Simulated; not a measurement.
# Ti5Si3: Ti-47 nuclear quadrupole resonance

Cell: an entry of the Crystallography Open Database (COD), its atoms then relaxed with PBE in this cell.

Space group P6_3/mcm (No. 193); a = 7.4650, c = 5.1620 Å, γ = 120.00°.

| site | Wyckoff | site symmetry | x | y | z |
| --- | --- | --- | --- | --- | --- |
| Ti1 | 4d | 3.2 | 0.3333 | 0.6667 | 0.0000 |
| Ti5 | 6g | m2m | 0.2507 | 0.0000 | 0.2500 |
| Si | 6g | m2m | 0.6083 | 0.0000 | 0.2500 |

One atom of each set is listed.

The numbers come from a DFT calculation (PBE, plane waves and PAW (field gradients read without the response of the frozen cores, which leaves them typically 4 to 6 % off), scalar-relativistic, 420 eV cutoff, Γ-centred 5×5×7 k-points, Fermi–Dirac smearing 0.05 eV).

Ti-47: I = 5/2, Q = 302.0 mb (year-2017 value). Static lattice, zero field.

(1) At which frequencies do the Ti-47 NQR lines lie?

(2) And for ⁴⁹Ti (I = 7/2, Q = 247.0 mb) on Ti5?

Results:

(1) For I = 5/2 and η = 0 the lines are 3|C_Q|/20 and twice that; η pulls their ratio below 2.

| site | atoms | V_zz (10²¹ V/m²) | C_Q (MHz) | η | line frequencies (MHz) |
| --- | --- | --- | --- | --- | --- |
| Ti1 | 4 | -1.31 | -9.55 | 0.00 | 1.43, 2.86 |
| Ti5 | 6 | -3.66 | -26.7 | 0.21 | 4.20, 7.95 |

(2) C_Q scales with Q to -21.9 MHz, with lines at 1.79, 3.05, 4.66 MHz.

An axis of threefold or higher order runs through Ti1, so V_zz lies along it and η is zero.

The run finds no gap above 0.1 eV (a metal, or nearly one), so the gradients can move by 10 % or more with the k-mesh.

The relaxation (5 steps) took 2.3 min of wall time (2.2 min of CPU time) and 0.77 GiB at its peak, on 1 thread of Intel Xeon Platinum 8488C (Sapphire Rapids) (x86_64; 16 cores open to the job, memory cap 3.0 GiB, no GPU), a shared host with a load of 0.3 a core.
